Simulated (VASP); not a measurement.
**VO2: equation of state with PBE**

The system is VO2.

```
CELL_PARAMETERS angstrom
2.51207 -1.53360 0.00000
2.51207 1.53360 0.00000
-1.55291 0.00000 4.80323
ATOMIC_POSITIONS crystal
V 0.00000 0.00000 0.00000
O 0.26167 0.26167 0.79892
O 0.73833 0.73833 0.20108
```

The cell comes from a database or a generator and needn't be the stable form of this composition.

```
Program                : VASP 6.6.1
Task                   : equation of state
Functional             : PBE
Potentials or basis    : VASP PAW PBE potentials, release 64 (V_sv, O)
Cutoff                 : 520 eV
k mesh                 : 10 × 10 × 6
Occupations            : fermi-dirac, width 0.05 eV
Spin                   : collinear spin, ferromagnetic start
Starting moments       : [2.0, 0.0, 0.0] μB
Further INCAR settings : ALGO = Normal; EDIFF = 1e-07; NBANDS = 24
```

```yaml
Equilibrium_volume: 11.90 Å³/atom
Bulk_modulus_at_fixed_shape_and_positions: 189 GPa
Pressure_derivative_of_the_bulk_modulus: 4.4
```

Energy against volume, from the lowest point:
```
volume (Å³/atom)  energy (meV/atom)
          11.596               4.56
          11.843               0.00
          12.090               1.62
          12.336               8.78
          12.583              20.90
          12.830              37.43
          13.077              57.94
```

All runs of the series together: 22 min on 1 thread of Intel(R) Xeon(R) Platinum 8488C (Sapphire Rapids), with other jobs on the host.

Caveat: the cell was scaled at fixed shape and fractional positions, which overstates the stiffness of a crystal with free parameters, most of all of layers and chains.
